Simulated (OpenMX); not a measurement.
# ZrO2 (P2_1/c) in OpenMX: reference runs

Reference runs on ZrO2: the cell as given and a disturbed copy.

Everything below comes from runs of OpenMX 3.8.5. Logs are shortened: lines on timing, memory, paths and dates and some standing lists are left out, and cuts for length are marked.

### Step 1. The structure

The structure is monoclinic, space group P2_1/c (No. 14). Conventional cell: a = 5.149 Å, b = 5.202 Å, c = 5.323 Å, α = 90.00°, β = 99.16°, γ = 90.00°. Zr (site symmetry 1) has 7 O at 2.05 to 2.27 Å as nearest neighbours. Around O (site symmetry 1) lie 3 Zr at 2.05 to 2.16 Å. O (site symmetry 1) has 4 Zr at 2.15 to 2.27 Å as nearest neighbours.

### Step 2. Single point, PBE

Contents of ZrO2.dat:

```
System.CurrrentDirectory             ./
System.Name                          ZrO2
DATA.PATH                            ./DFT_DATA13
level.of.stdout                      1
level.of.fileout                     0
Species.Number                       2
<Definition.of.Atomic.Species
  Zr  Zr7.0-s3p2d2           Zr_PBE13
  O   O6.0-s2p2d1            O_PBE13
Definition.of.Atomic.Species>

Atoms.Number                         12
Atoms.SpeciesAndCoordinates.Unit     FRAC
<Atoms.SpeciesAndCoordinates
    1  Zr    0.2762000000    0.4603000000    0.7090000000   6.000  6.000
    2  Zr    0.7238000000    0.9603000000    0.7910000000   6.000  6.000
    3  Zr    0.7238000000    0.5397000000    0.2910000000   6.000  6.000
    4  Zr    0.2762000000    0.0397000000    0.2090000000   6.000  6.000
    5  O     0.0694000000    0.1685000000    0.8463000000   3.000  3.000
    6  O     0.9306000000    0.6685000000    0.6537000000   3.000  3.000
    7  O     0.9306000000    0.8315000000    0.1537000000   3.000  3.000
    8  O     0.0694000000    0.3315000000    0.3463000000   3.000  3.000
    9  O     0.4490000000    0.7441000000    0.9792000000   3.000  3.000
   10  O     0.5510000000    0.2441000000    0.5208000000   3.000  3.000
   11  O     0.5510000000    0.2559000000    0.0208000000   3.000  3.000
   12  O     0.4490000000    0.7559000000    0.4792000000   3.000  3.000
Atoms.SpeciesAndCoordinates>

Atoms.UnitVectors.Unit               Ang
<Atoms.UnitVectors
     5.1487000000    0.0000000000    0.0000000000
     0.0000000000    5.2023000000    0.0000000000
    -0.8477618041    0.0000000000    5.2551587544
Atoms.UnitVectors>

scf.XcType                           GGA-PBE
scf.SpinPolarization                 off
scf.ElectronicTemperature            580.226
scf.energycutoff                     400.0
scf.maxIter                          100
scf.EigenvalueSolver                 band
scf.Kgrid                            5 5 5
scf.Mixing.Type                      rmm-diisk
scf.Init.Mixing.Weight               0.05
scf.Min.Mixing.Weight                0.001
scf.Max.Mixing.Weight                0.3
scf.Mixing.History                   25
scf.Mixing.StartPulay                8
scf.criterion                        1.0e-8
scf.stress.tensor                    on
MD.Type                              nomd
```

Potentials or basis: OpenMX 2013 PBE set, Zr7.0-s3p2d2, O6.0-s2p2d1, grid cutoff 400 Ry.

The run is started by

```sh
$ openmx ZrO2.dat -nt 1 > ZrO2.std
```

ZrO2.out:

```text
Required cutoff energy (Ryd) for 3D-grids = 400.0000
      Used cutoff energy (Ryd) for 3D-grids = 385.0942, 405.3147, 397.2021
  Num. of grids of a-, b-, and c-axes = 60, 63, 63

  Num.Grid1.    60
  Num.Grid2.    63
  Num.Grid3.    63

  Cell_Volume =    949.894401471306 (Bohr^3)
  GridVol     =      0.003988806591 (Bohr^3)
  Cell vectors (bohr) of the grid cell (gtv)
    gtv_a =  0.162160536623,  0.000000000000,  0.000000000000
    gtv_b =  0.000000000000,  0.156046373181,  0.000000000000
    gtv_c = -0.025429166878,  0.000000000000,  0.157631905909
    |gtv_a| =  0.162160536623
    |gtv_b| =  0.156046373181
    |gtv_c| =  0.159669847776

***********************************************************

***********************************************************
                  SCF history at MD= 1
***********************************************************

   SCF=   1  NormRD=  1.000000000000  Uele= -81.964184692259
   SCF=   2  NormRD=  6.507980706767  Uele= -81.384953924954
   SCF=   3  NormRD=  6.487292618552  Uele= -81.374014892683
   SCF=   4  NormRD=  3.177937376647  Uele= -79.724883496504
   SCF=   5  NormRD=  1.317172645612  Uele= -78.701369831488
   SCF=   6  NormRD=  0.945084853792  Uele= -78.282837231594
   SCF=   7  NormRD=  0.674573146384  Uele= -78.130022858664
   SCF=   8  NormRD=  0.475102615581  Uele= -78.028321436288
   SCF=   9  NormRD=  0.014328325538  Uele= -77.771640545472
   SCF=  10  NormRD=  0.013682424693  Uele= -77.758202159326
   SCF=  11  NormRD=  0.002421499591  Uele= -77.755943919801
   SCF=  12  NormRD=  0.001339769464  Uele= -77.757186389767
   SCF=  13  NormRD=  0.000562745866  Uele= -77.756825876159
   SCF=  14  NormRD=  0.000049799374  Uele= -77.756997526003
   SCF=  15  NormRD=  0.000012705396  Uele= -77.756961894218
   SCF=  16  NormRD=  0.000001176928  Uele= -77.756960812188
   SCF=  17  NormRD=  0.000000947589  Uele= -77.756960887479
   SCF=  18  NormRD=  0.000000522746  Uele= -77.756960776441
   SCF=  19  NormRD=  0.000000093852  Uele= -77.756960640187
   SCF=  20  NormRD=  0.000000061177  Uele= -77.756960624486
   SCF=  21  NormRD=  0.000000014521  Uele= -77.756960613197
   SCF=  22  NormRD=  0.000000006823  Uele= -77.756960605177

***********************************************************
        Total energy (Hartree) at MD = 1
[... 236 lines left out ...]
  Total spin moment (muB)   0.000000000

                    Up spin      Down spin     Sum           Diff
      1   Zr      5.504096311  5.504096311  11.008192622   0.000000000
      2   Zr      5.504105213  5.504105213  11.008210426   0.000000000
      3   Zr      5.504096311  5.504096311  11.008192622   0.000000000
      4   Zr      5.504105213  5.504105213  11.008210425   0.000000000
      5    O      3.239978354  3.239978354   6.479956709   0.000000000
      6    O      3.239956318  3.239956318   6.479912636   0.000000000
      7    O      3.239978354  3.239978354   6.479956709   0.000000000
      8    O      3.239956318  3.239956318   6.479912636   0.000000000
      9    O      3.255923002  3.255923002   6.511846004   0.000000000
     10    O      3.255940802  3.255940802   6.511881604   0.000000000
     11    O      3.255923002  3.255923002   6.511846004   0.000000000
     12    O      3.255940802  3.255940802   6.511881604   0.000000000

 Sum of MulP: up   =    48.00000 down          =    48.00000
              total=    96.00000 ideal(neutral)=    96.00000

  Decomposed Mulliken populations

    1   Zr          Up spin      Down spin     Sum           Diff
            multiple
  s           0    1.003077606  1.003077606   2.006155213   0.000000000
   sum over m      1.003077606  1.003077606   2.006155213   0.000000000
  s           1    0.145872738  0.145872738   0.291745476   0.000000000
   sum over m      0.145872738  0.145872738   0.291745476   0.000000000
  s           2    0.023368451  0.023368451   0.046736901   0.000000000
   sum over m      0.023368451  0.023368451   0.046736901   0.000000000
   sum over m+mul  1.172318795  1.172318795   2.344637590   0.000000000
  px          0    0.996010854  0.996010854   1.992021708   0.000000000
  py          0    0.996341965  0.996341965   1.992683930   0.000000000
  pz          0    0.997524074  0.997524074   1.995048147   0.000000000
   sum over m      2.989876893  2.989876893   5.979753785   0.000000000
  px          1    0.098887171  0.098887171   0.197774341   0.000000000
  py          1    0.104470135  0.104470135   0.208940270   0.000000000
  pz          1    0.096867197  0.096867197   0.193734394   0.000000000
[... 290 lines left out ...]
   sum over m      2.340056220  2.340056220   4.680112439   0.000000000
  px          1    0.006165008  0.006165008   0.012330017   0.000000000
  py          1    0.009511325  0.009511325   0.019022651   0.000000000
  pz          1    0.009086534  0.009086534   0.018173067   0.000000000
   sum over m      0.024762867  0.024762867   0.049525735   0.000000000
   sum over m+mul  2.364819087  2.364819087   4.729638174   0.000000000
  d3z^2-r^2   0   -0.000152198 -0.000152198  -0.000304397   0.000000000
  dx^2-y^2    0   -0.000008511 -0.000008511  -0.000017022   0.000000000
  dxy         0    0.000476378  0.000476378   0.000952756   0.000000000
  dxz         0    0.000649725  0.000649725   0.001299450   0.000000000
  dyz         0    0.000578393  0.000578393   0.001156787   0.000000000
   sum over m      0.001543787  0.001543787   0.003087574   0.000000000
   sum over m+mul  0.001543787  0.001543787   0.003087574   0.000000000

***********************************************************
       xyz-coordinates (Ang) and forces (Hartree/Bohr)
***********************************************************

<coordinates.forces
  12
    1    Zr     0.82101   2.39462   3.72591   0.001890597720 -0.003425047339  0.004352612491
    2    Zr     3.05605   4.99577   4.15683  -0.001872403148 -0.003422435962 -0.004247651730
    3    Zr     3.47993   2.80768   1.52925  -0.001890597092  0.003425047392 -0.004352612538
    4    Zr     1.24489   0.20653   1.09833   0.001872403776  0.003422435910  0.004247651682
    5     O    -0.36014   0.87659   4.44744  -0.000393852782 -0.000166505255 -0.001130138233
    6     O     4.23720   3.47774   3.43530   0.000431566192 -0.000116155231  0.001078706469
    7     O     4.66108   4.32571   0.80772   0.000393852456  0.000166505256  0.001130138277
    8     O     0.06374   1.72456   1.81986  -0.000431566518  0.000116155230 -0.001078706425
    9     O     1.48164   3.87103   5.14585  -0.001354074419 -0.002953062899 -0.000604750735
   10     O     2.39542   1.26988   2.73689   0.001296175828 -0.002897765488  0.000669169866
   11     O     2.81930   1.33127   0.10931   0.001354074119  0.002953062875  0.000604750739
   12     O     1.90552   3.93242   2.51827  -0.001296176128  0.002897765512 -0.000669169862
coordinates.forces>

***********************************************************
       Fractional coordinates of the final structure
***********************************************************

     1     Zr     0.27620000000000   0.46030000000000   0.70900000000000
     2     Zr     0.72380000000000   0.96030000000000   0.79100000000000
     3     Zr     0.72380000000000   0.53970000000000   0.29100000000000
     4     Zr     0.27620000000000   0.03970000000000   0.20900000000000
     5      O     0.06940000000000   0.16850000000000   0.84630000000000
     6      O     0.93060000000000   0.66850000000000   0.65370000000000
     7      O     0.93060000000000   0.83150000000000   0.15370000000000
     8      O     0.06940000000000   0.33150000000000   0.34630000000000
     9      O     0.44900000000000   0.74410000000000   0.97920000000000
    10      O     0.55100000000000   0.24410000000000   0.52080000000000
    11      O     0.55100000000000   0.25590000000000   0.02080000000000
    12      O     0.44900000000000   0.75590000000000   0.47920000000000
```

ZrO2.std:

```text
*******************************************************
 Welcome to OpenMX   Ver. 3.8.5
 Copyright (C), 2002-2014, T. Ozaki
 OpenMX comes with ABSOLUTELY NO WARRANTY.
 This is free software, and you are welcome to
 redistribute it under the constitution of the GNU-GPL.
*******************************************************
[... 286 lines left out ...]
  Uzs   =       0.000000000000
  Uzo   =       0.000000000000
  Uef   =       0.000000000000
  UvdW  =       0.000000000000
  Utot  =    -324.770422779024

*******************************************************
             MD or geometry opt. at MD = 1
*******************************************************

outputting data on grids to files...

The calculation was normally finished.
```

It took 8.4 min on 1 thread of Arm Neoverse V1, shared host; peak memory 1.8 GiB.

Results:

| Item | Value |
| --- | --- |
| Free energy | -8837.4534 eV |
| Pressure | 8.9 GPa |
| Largest force | 0.301 eV/Å |
| Band gap on the k mesh | 3.36 eV, indirect (least direct gap 3.44 eV) |
| Mulliken charges | Zr +0.99; O -0.48, -0.51 e |

Forces on the atoms (eV/Å):
```
Zr   0.097 -0.176  0.224
Zr  -0.096 -0.176 -0.218
Zr  -0.097  0.176 -0.224
Zr   0.096  0.176  0.218
O   -0.020 -0.009 -0.058
O    0.022 -0.006  0.055
O    0.020  0.009  0.058
O   -0.022  0.006 -0.055
O   -0.070 -0.152 -0.031
O    0.067 -0.149  0.034
O    0.070  0.152  0.031
O   -0.067  0.149 -0.034
```

Levels at points of the mesh, in eV from the valence-band top:
| k point | band 45 | band 46 | band 47 | band 48 | band 49 | band 50 | band 51 | band 52 |
| --- | --- | --- | --- | --- | --- | --- | --- | --- |
| (0.00, 0.00, 0.00) | -0.65 | -0.52 | -0.27 | 0.00 | 3.71 | 4.00 | 4.35 | 4.58 |

Caveat: Mulliken charges move with the basis; an odd mesh through Γ misses points on the zone boundary, where band edges often lie; the basis of atomic orbitals isn't converged, which shifts pressures, moduli and gaps.

(Part 1 of 2 ends here.)
